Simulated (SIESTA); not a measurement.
## BiO in SIESTA: the effect of basis

BiO:

```xyz
2
Lattice="3.8835 0.0000 0.0000 1.8237 3.4287 0.0000 1.8237 1.0956 3.2489" Properties=species:S:1:pos:R:3 pbc="T T T"
Bi    0.0548    0.0329    0.0236
O     2.0163    1.2113    0.8698
```

The cell comes from a database or a generator and needn't be the stable form of this composition.

Alike in all runs:

* Program: SIESTA 5.4.2
* Task: single point
* Functional: PBE
* Potentials or basis: PseudoDojo 0.4 standard (PBE files)
* Grid cutoff: 800 Ry
* Energy shift: 0.003 Ry
* k mesh: 8 × 8 × 8
* Occupations: fermi-dirac, width 0.05 eV
* Spin: no spin polarisation

```csv
basis,pressure (GPa)
SZ,9.2
SZP,?
DZ,2.1
DZP,2.7
DZDP,2.6
TZP,2.3
TZDP,2.1
```

What does the run with basis SZP give?

Pressure 5.4 GPa.

Caveats: the basis of atomic orbitals isn't converged, which shifts pressures, moduli and gaps; an odd number of electrons without spin polarisation forces a metal; a magnetic or distorted state may lie lower; the basis has no polarisation orbitals (some runs).

Timing: 7 timed runs behind this (PBE single point; inputs of 2 atoms) took 9.7 to 78 s of wall time each (median 39 s), on one thread of Arm Neoverse V1. Launch command of the longest: `siesta < BiO.fdf > BiO.out 2>&1`. The hosts were shared with other jobs, which can slow a run.
